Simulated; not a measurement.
Zn2NCl, a database entry at a rescaled volume

```
Zn Cl N
1.0
     6.08880    0.00000    0.00000
     0.00000    7.33592    0.00000
     0.00000    0.00000    5.89334
Zn Cl N
8 4 4
Direct
  0.37743 0.32463 0.67579
  0.62257 0.67537 0.17579
  0.12257 0.82463 0.17579
  0.87743 0.17537 0.67579
  0.02889 0.44746 0.32418
  0.97111 0.55254 0.82418
  0.47111 0.94746 0.82418
  0.52889 0.05254 0.32418
  0.58140 0.62220 0.62440
  0.41860 0.37780 0.12440
  0.91860 0.12220 0.12440
  0.08140 0.87780 0.62440
  0.07620 0.37340 0.62450
  0.92380 0.62660 0.12450
  0.42380 0.87340 0.12450
  0.57620 0.12660 0.62450
```

Single point with PBE, no spin polarisation. Cutoff 420 eV, PAW datasets, 4×4×5 Γ-centred k mesh, fermi-dirac filling (width 0.1 eV).

- Forces: The largest is on Zn2 (and as large on other atoms): 0.17 eV/Å, components (-0.16, 0.01, 0.06). It makes 167° with the line to a nearest neighbour, N14 at 1.89 Å, pointing away from it.
- Stress: The pressure is 3.7 GPa (compression positive), so with the atoms held at these fractions the cell would first expand.
- Electronic structure: The gap on the k mesh is 2.13 eV; the mesh may miss the band edges, so the true gap of this level can be smaller.
- Charges: Bader charges in e: Zn +1.04, N -1.40, Cl -0.68. In the mean Zn gives up most and N takes most.

Origin: a database entry at a rescaled volume. Caveats: an odd or shifted mesh can miss the band edges, so this level's true gap may be smaller.

The run behind this (16 atoms in its input) took 2.8 min of wall time on one thread (processor not recorded). The program was a development build.
